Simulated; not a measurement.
Runs of the program on Sb. It takes space group I4/mmm (No. 139, tetragonal). The conventional cell has a = 3.153 Å, b = 3.153 Å, c = 5.424 Å, α = 90.00°, β = 90.00°, γ = 90.00°. Sb (site symmetry 4/mmm) has 12 Sb at 3.15 to 3.51 Å as nearest neighbours. This isn't the form of Sb at room conditions, which is rhombohedral.

```csv
task,level,potentials or basis,spin,k mesh,cutoff (eV),smearing,basis error allowed,pressure (GPa)
band structure,PBEsol,all-electron PAW datasets made for the crystal,off,12 × 12 × 12,160,fermi-dirac 0.05 eV,-,-1.3
band structure,PBEsol,"all-electron LAPW, scalar-relativistic",off,12 × 12 × 12,185,fermi-dirac 0.05 eV,0.001 eV/atom,-1.3
single point,PBEsol,"all-electron LAPW, scalar-relativistic",off,12 × 12 × 12,185,gaussian 0.05 eV,0.001 eV/atom,-1.3
band structure,PBEsol,"all-electron LAPW, inner shells corrected to Dirac's equation",off,12 × 12 × 12,185,fermi-dirac 0.05 eV,0.001 eV/atom,-1.2
band structure,LDA,"all-electron LAPW, scalar-relativistic",off,12 × 12 × 12,186,fermi-dirac 0.05 eV,0.001 eV/atom,(a)
band structure,r2SCAN,"all-electron LAPW, scalar-relativistic",off,12 × 12 × 12,185,fermi-dirac 0.05 eV,0.001 eV/atom,1.2
band structure,PBEsol,"all-electron LAPW, relativistic spinors","SOC, no magnetisation",9 × 9 × 9,185,fermi-dirac 0.05 eV,0.001 eV/atom,-1.0
```

Alike in all rows: cell as given.

Q: Estimate the missing entries.

A: (a) -2.4.

Caveats: the k mesh is thin for a metal, which can move the energy by tens of meV per atom (some runs).

Not every run made on this cell is shown here.

Wall-clock times: LDA band structure, 8.7 s; r2SCAN band structure, 11 s; PBEsol single point, 12 s; PBEsol band structure (3 runs), 12 to 15 s each; PBEsol band structure with spin-orbit coupling, 58 s. They ran on one thread of various AMD EPYC and Intel Xeon processors. Each time covers all that its run computed. The hosts were shared, so the times are rough. The program was a development build.
